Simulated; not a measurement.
Relaxed bulk As2Ru:

```cif
data_structure
_symmetry_space_group_name_H-M 'Pnnm'
_symmetry_Int_Tables_number 58
_cell_length_a 5.4829
_cell_length_b 6.2389
_cell_length_c 3.0102
_cell_angle_alpha 90.000
_cell_angle_beta 90.000
_cell_angle_gamma 90.000
_cell_volume 102.97
loop_
_atom_site_label
_atom_site_type_symbol
_atom_site_symmetry_multiplicity
_atom_site_Wyckoff_symbol
_atom_site_fract_x
_atom_site_fract_y
_atom_site_fract_z
_atom_site_occupancy
As1 As 4 g 0.17096 0.36541 0.00000 1
Ru1 Ru 2 a 0.00000 0.00000 0.00000 1
```

Miller indices refer to the conventional cell of Pnnm (No. 58), a = 5.483 Å, b = 6.239 Å, c = 3.010 Å, α = 90.00°, β = 90.00°, γ = 90.00°. The bulk's gap is 0.45 eV.

Consider the (010) slab of 12 planes, 11.0 Å thick with 15 Å of vacuum as cut; outer planes As (top) and As (bottom), all atoms relaxed.

All numbers below come from DFT PBE, scalar-relativistic, plane waves, PAW. Settings: cutoff 420 eV, Γ-centred mesh 11×7×1 on the computed 12-atom cell, Gaussian smearing of 0.05 eV; no spin polarisation. A dipole correction removes the field between periodic images along c.

**Question.** Predict the surface energy (mean of both faces).

**Answer.** 1.29 J/m².

**Question.** Predict the gap of the slab on the mesh.

**Answer.** 0.38 eV.

**Question.** The top two planes lie 0.840 Å apart in the bulk. How does relaxation change this?

**Answer.** The spacing becomes 1.014 Å (+20.7 %).

An odd mesh misses points on the zone edge, so a gap read on it can be too wide. Gaps are read on the k points sampled, so a band crossing between them can be missed.

Wall-clock times, where recorded: PBE cell relaxation (6 atoms), 2.3 min on 2 threads of Arm Neoverse V2; PBE single point (12 atoms), 2.5 min on one thread (processor not recorded); PBE relaxation (12 atoms), 14 min on one thread (processor not recorded). Each time covers all that its run computed. Some hosts were shared with other jobs. The program was a development build.
